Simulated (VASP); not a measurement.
**NaCoO2 in VASP: convergence with ENAUG**

Input of the first run (ENAUG 300); the others differ in this setting and in those tied to it:

INCAR

```
SYSTEM = NaCoO2
  PREC = Medium
  ENCUT = 520
  EDIFF = 1E-6
  ISMEAR = 0
  SIGMA = 0.02
  LREAL = .False.
  LASPH = .True.
  NELM = 120
  ALGO = Fast
  ISIF = 2
  LWAVE = .False.
  LCHARG = .False.
  ISPIN = 2
  MAGMOM = 2 0 0 0
  LORBIT = 11
  LMAXMIX = 4
  GGA = PE
  ENAUG = 300
```

The input KPOINTS:

```
Automatic mesh
0
Gamma
  8 8 8
  0 0 0
```

The input POSCAR:

```
NaCoO2
1.0
    1.4406845822      0.8317796313      5.1466551420
   -1.4406845822      0.8317796313      5.1466551420
    0.0000000000     -1.6635592627      5.1466551420
Co Na O
1 1 2
Direct
    0.4964770000      0.5014470000      0.5011810000
   -0.0028990000      0.0043080000     -0.0013600000
    0.7691850000      0.7713740000      0.7686880000
    0.2318320000      0.2318800000      0.2291620000
```

Potentials or basis: VASP PAW PBE potentials, release 64 (Co, Na_pv, O).

Launch:

```console
$ cat potpaw_PBE.64/Co/POTCAR potpaw_PBE.64/Na_pv/POTCAR potpaw_PBE.64/O/POTCAR > POTCAR
$ mpirun -np 1 vasp_std > vasp.out
```

The cell isn't the ideal one: atoms moved at random, drawn with an rms of 0.02 Å.

The cell is a database's computed one.

Hardware: 1 thread of Intel(R) Xeon(R) Platinum 8488C (Sapphire Rapids), on a shared host.

Task: The values tried are 300, 400, 500, 700, 900, 1200, 1600, loosest first. From which on does the energy stay within 1 meV/atom of the tightest run that finished?

Result: From 500 on.

```tsv
ENAUG	energy less the tightest run, at zero smearing (meV/atom)	pressure (GPa)	SCF cycles	CPU time (s)	peak memory (GiB)
300	-3.21	6.75	17	490	0.36
400	-1.53	6.64	17	440	0.36
500	-0.92	6.60	17	420	0.37
700	-0.26	6.60	17	460	0.38
900	-0.13	6.59	17	460	0.4
1200	-0.02	6.59	17	400	0.43
1600	0.00	6.59	17	430	0.47
```

Against the tightest run, the pressure stays within 0.1 GPa from 400 on. The tightest run that finished is the yardstick and may itself not be fully converged.

Caveat, for the tightest run too: the starting moments collapsed, and a magnetic state may lie lower.
